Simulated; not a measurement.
Superlattices of relaxed bulk AlN (P6_3mc, 10.65 Å³/atom, gap on the mesh 4.03 eV) and GaN in the same structure; m/n counts planes of the exchanged element, first for AlN. Cell and atoms are relaxed, and the formation energy counts from both relaxed end members.

Method: DFT PBE, scalar-relativistic, plane waves, PAW.

Plane waves to 420 eV, a k mesh through Γ of 12×12×4 on the computed 8-atom cell and Gaussian smearing (0.02 eV); no spin polarisation.

Start (1/3 along [001]):

```xyz
8
Lattice="3.2094 0.0000 0.0000 -1.6047 2.7794 0.0000 0.0000 0.0000 10.2896" Properties=species:S:1:pos:R:3 pbc="T T T"
Ga    0.0000    1.8529    5.1408
Al    1.6047    0.9265    2.5684
N     0.0000    1.8529    1.9590
N     1.6047    0.9265    4.5314
Ga    0.0000    1.8529   10.2856
Ga    1.6047    0.9265    7.7132
N     0.0000    1.8529    7.1038
N     1.6047    0.9265    9.6762
```

What does the relaxation give?

The free energy falls by 9 meV/atom.

- formation energy (meV/atom): 6.4
- volume (Å³/atom): 11.48
- gap on the mesh (eV): 2.14

Relaxed structure:
```xyz
8
Lattice="3.1956 0.0000 0.0000 -1.5978 2.7674 0.0000 0.0000 0.0000 10.3848" Properties=species:S:1:pos:R:3 pbc="T T T"
Ga    0.0000    1.8450    5.1675
Al    1.5978    0.9225    2.5978
N     0.0000    1.8450    2.0246
N     1.5978    0.9225    4.5048
Ga    0.0000    1.8450   10.4267
Ga    1.5978    0.9225    7.7948
N     0.0000    1.8450    7.1437
N     1.5978    0.9225    9.7719
```

It took 69 s on 2 threads of Arm Neoverse V1, with other jobs on the host, peak memory 0.48 GiB.